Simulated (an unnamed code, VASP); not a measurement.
**Two plane-wave programs on CuI**

File INCAR:

```
  PREC = Accurate
  ENCUT = 520
  EDIFF = 1E-7
  ISMEAR = -1
  SIGMA = 0.05
  LREAL = False
  LASPH = True
  NELM = 80
  ALGO = Normal
  ISIF = 2
  LWAVE = False
  LCHARG = False
  GGA = PS
  NBANDS = 26
```

Contents of KPOINTS:

```
regular mesh
0
Gamma
  7 7 4
```

Contents of POSCAR:

```
CuI
1.0
    4.2810729539      0.0000000000      0.0000000000
   -2.1405364770      3.7075179335      0.0000000000
    0.0000000000      0.0000000000      7.0424146736
I Cu
2 2
Direct
    0.6666666667      0.3333333333      0.8850000000
    0.3333333333      0.6666666667      0.3850000000
    0.6666666667      0.3333333333      0.5000000000
    0.3333333333      0.6666666667      0.0000000000
```

input.yaml

```yaml
crystal:
  lattice:
    - [4.2810729539, 0.0, 0.0]
    - [-2.140536477, 3.7075179335, 0.0]
    - [0.0, 0.0, 7.0424146736]
  atoms:
    - { symbol: I, position: [0.6666666667, 0.3333333333, 0.885] }
    - { symbol: I, position: [0.3333333333, 0.6666666667, 0.385] }
    - { symbol: Cu, position: [0.6666666667, 0.3333333333, 0.5] }
    - { symbol: Cu, position: [0.3333333333, 0.6666666667, 0.0] }
hamiltonian:
  xc: pbesol
  pseudopotentials: { kind: paw }
kpoints:
  mp_grid: { grid: [7, 7, 4] }
scf:
  occupations: { method: fermi_dirac, width: 0.05 }
output:
  forces: true
  stress: true
  eigenvalues: true
```

Change from the starting cell: volume scaled by 0.98.

Alike in both runs: task single point; functional PBEsol; k mesh 7 × 7 × 4; occupations fermi-dirac, width 0.05 eV; no spin polarisation.

|  | VASP | unnamed code |
| --- | --- | --- |
| version | VASP 6.6.1 | unnamed code |
| potentials or method | VASP PAW PBE potentials, release 64 (I, Cu) | unnamed-code PAW |
| plane-wave cutoff (eV) | 520 | 420 |
| valence electrons in the cell | 36 | 72 |

```tsv
	VASP	unnamed code	unnamed code less VASP
gap on the k mesh at the Fermi level (eV)	1.06	1.04	-0.021
least direct gap on the mesh (eV)	1.06	1.04	-0.021
pressure (GPa)	-2.5	-2.5	-0.07
largest component of the traceless stress (GPa)	0.59	0.58	-0.010
rms of the force components (eV/Å)	0.087	0.086	-0.0012
```

Atom by atom the forces differ by 0.001 eV/Å (rms over components). With one functional, cell and mesh, what is left measures potentials, basis and numerics. The two sets of potentials don't hold the same shells in valence.

Caveats: spin-orbit coupling is left out, which moves the levels of the heavy elements; the PAW data sets were made with another functional, which shifts forces and pressure a little (VASP); odd divisions of the mesh miss points on the zone boundary, where band edges often lie, so the gap on the mesh can be too wide (unnamed code); the PAW data sets come from PBE, with cores solved anew for the run's functional, which leaves a small shift of forces and pressure (unnamed code).

How long it took:

|  | VASP | unnamed code |
| --- | --- | --- |
| wall time | not given | 7.4 s |
| run on | 1 core | 1 thread |
| processor | AMD EPYC 9R45 (Zen 5) | Intel Xeon at 2.3 GHz |
| launch command | `mpirun -np 1 vasp_std > vasp.out` | `dft run input.yaml --threads 1 --pin off --max-ram 3584MiB --backend cpu --events-out ev --progress --plain --runs-dir out` |

Each time is that of a single run on a host shared with other jobs, which can slow it. A run may also have computed things that aren't shown. The unnamed code was a development build.
